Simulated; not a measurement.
A plane-wave DFT run (scalar-relativistic PAW potentials unless the input names others): input and command.

```yaml
crystal:
  lattice:
    - [0.0, 3.0592483529, 3.0592483529]
    - [3.0592483529, 0.0, 3.0592483529]
    - [3.0592483529, 3.0592483529, 0.0]
  atoms:
    - { symbol: Ba, position: [0.0, 0.0, 0.0] }
    - { symbol: F, position: [0.25, 0.25, 0.25] }
    - { symbol: F, position: [0.75, 0.75, 0.75] }
basis:
  ecutwfc: 420
kpoints:
  mp_grid: { grid: [6, 6, 6] }
hamiltonian:
  xc: pbe
scf:
  occupations: { method: gaussian, width: 0.02 }
  max_iter: 60
output:
  forces: true
  eigenvalues: true
  stress: true
total_charge: 10
```

```bash
dft run input.yaml --threads 1 --pin off --max-ram 2560MiB --backend cpu --events-out ev --progress --plain --runs-dir out
```

Abridged log:
```
Pseudopotentials: kind: paw
Pseudopotential: Ba, paw, valence charge 10, recommended cutoff 420 eV (normal)
Pseudopotential: F, paw, valence charge 7, recommended cutoff 420 eV (normal)
Functional definition: PBE
Crystal: 3 atoms, lattice volume = 57.263 Å³
Basis set: ecut = 420 eV, 1139 PW (Γ), exchange–correlation on 60×60×60 points (8 copies of the dense FFT grid, shifted against one another)
Bands: 11, of which v1, the nominal top of the filled ones, is band 7 counted from 1 (6 counted from 0)
Symmetry: 48 space group operations
Space group: Fm-3m (ITA 225), of the structure as read, at distance tolerance 3.9e-5 Å
k-points: 16 of 216
Initial density: superposition of atomic densities (neutral atoms scaled as one to the charged cell's electrons: chi_scale 0, normalization atom), corrected by the library's trained network
Initial wavefunctions: pseudopotential atomic-orbital guess
Functional: x = pbe(κ = 0.804, μ = 0.21951497), c = pbe(β = 0.06672455)
SCF iter   1: F=—  HF=-7590.840026 eV  |F-HF|=—  |Δ(HF+E_count)|=         —  Δρ=7.74e-1  dr2=2.76e2  ethr=1.77e-3  ⟨swp⟩=15.1  Hψ=2244  notcnv=0
SCF iter   2: F=—  HF=-7590.005896 eV  |F-HF|=—  |Δ(HF+E_count)|=   8.34e-1  Δρ=7.04e-1  dr2=4.19e2  ethr=1.77e-3  ⟨swp⟩=19.8  Hψ=5622  notcnv=0  defer=1
automatic band count: the SCF goes on with 15 bands, as 11 were too few: the levels above may hold too much charge
SCF iter   3: F=—  HF=-7541.824793 eV  |F-HF|=—  |Δ(HF+E_count)|=    4.82e1  Δρ=2.26e-1  dr2=4.22e1  ethr=1.77e-3  ⟨swp⟩=4.2  Hψ=915  notcnv=0
SCF iter   4: F=—  HF=-7543.361771 eV  |F-HF|=—  |Δ(HF+E_count)|=    1.54e0  Δρ=2.88e-1  dr2=6.57e1  ethr=1.77e-3  ⟨swp⟩=3.1  Hψ=545  notcnv=0  defer=1
SCF iter   5: F=—  HF=-7542.907357 eV  |F-HF|=—  |Δ(HF+E_count)|=   4.54e-1  Δρ=2.27e-1  dr2=3.31e1  ethr=1.77e-3  ⟨swp⟩=7.6  Hψ=981  notcnv=0  defer=20
SCF iter   6: F=—  HF=-7540.254877 eV  |F-HF|=—  |Δ(HF+E_count)|=    2.65e0  Δρ=1.79e-1  dr2=2.11e1  ethr=1.77e-3  ⟨swp⟩=2.8  Hψ=559  notcnv=0  defer=27
SCF iter   7: F=—  HF=-7539.075896 eV  |F-HF|=—  |Δ(HF+E_count)|=    1.18e0  Δρ=2.05e-1  dr2=3.23e1  ethr=1.77e-3  ⟨swp⟩=3.6  Hψ=545  notcnv=0  defer=28
SCF iter   8: F=—  HF=-7538.120697 eV  |F-HF|=—  |Δ(HF+E_count)|=   9.55e-1  Δρ=1.61e-1  dr2=1.93e1  ethr=1.77e-3  ⟨swp⟩=4.1  Hψ=594  notcnv=0  defer=26
SCF iter   9: F=—  HF=-7537.410440 eV  |F-HF|=—  |Δ(HF+E_count)|=   7.10e-1  Δρ=5.44e-2  dr2=2.08e0  ethr=1.77e-3  ⟨swp⟩=4.4  Hψ=453  notcnv=0  defer=30
SCF iter  10: F=—  HF=-7537.321897 eV  |F-HF|=—  |Δ(HF+E_count)|=   8.85e-2  Δρ=3.88e-3  dr2=1.08e-2  ethr=1.77e-3  ⟨swp⟩=2.1  Hψ=359  notcnv=0  defer=26
SCF iter  11: F=—  HF=-7537.322133 eV  |F-HF|=—  |Δ(HF+E_count)|=   2.36e-4  Δρ=4.90e-3  dr2=1.71e-2  ethr=7.72e-5  ⟨swp⟩=3.8  Hψ=406  notcnv=0  defer=32
SCF iter  12: F=—  HF=-7537.321363 eV  |F-HF|=—  |Δ(HF+E_count)|=   7.71e-4  Δρ=3.73e-5  dr2=5.62e-7  ethr=7.72e-5  ⟨swp⟩=3.5  Hψ=310  notcnv=0  defer=32
SCF iter  13: F=—  HF=-7537.321446 eV  |F-HF|=—  |Δ(HF+E_count)|=   8.35e-5  Δρ=1.92e-5  dr2=1.99e-7  ethr=7.14e-10  ⟨swp⟩=14.1  Hψ=1985  notcnv=0
SCF iter  14: F=-7537.321446 eV  HF=-7537.321446 eV  |F-HF|=2.71e-8  |Δ(HF+E_count)|=   1.99e-8  Δρ=6.42e-6  dr2=3.24e-8  ethr=7.14e-10  ⟨swp⟩=5.0  Hψ=844  notcnv=0
SCF 1 converged in 14 iterations: F = -7537.321446 eV  dr2 = 3.24e-8
SCF converged after 14 iterations
Free energy (F): -7537.321446 eV
Harris-Foulkes:  -7537.321446 eV  (|F-HF|=2.71e-8)
Internal energy: -7537.313358 eV  (E = F + TS)
E sigma→0 (E₀):  -7537.317402 eV
Entropy (-TS):   -0.008088 eV (-2.696 meV/atom)
Fermi energy:    -10.514907 eV
--- Forces (eV/Å), atoms counted from 1 ---
  atom   1  Ba     0.00000000     0.00000000     0.00000000
  atom   2  F      0.00000000     0.00000000     0.00000000
  atom   3  F      0.00000000     0.00000000     0.00000000
--- Stress (GPa, compression-positive) ---
       29.984020       0.000000       0.000000
        0.000000      29.984020       0.000000
        0.000000       0.000000      29.984020
  P = ⅓ Tr σ = 29.9840 GPa (299.840 kbar)
```

Task: What is wrong with this input?

Result: The fault is a net charge on a solid that should be neutral, 10 electrons a cell too few, offset by a uniform background, so that energy and pressure hang on that convention (total_charge: not typed → 10, the first being the value of the sound run). Setting it back cures it. The run converged all the same, with a total energy on another zero, pressure 29.98 GPa (with the neutralising background of the charged cell), largest force 0.000 eV/Å, no gap on the mesh, so convergence alone doesn't show that an input is right. A reference run from the same start on usual settings converged with pressure 3.88 GPa, largest force 0.000 eV/Å, gap on the mesh 7.04 eV.

The run took 2.9 s on 1 thread of Arm Neoverse V1, with other jobs on the host, peak memory 0.28 GiB.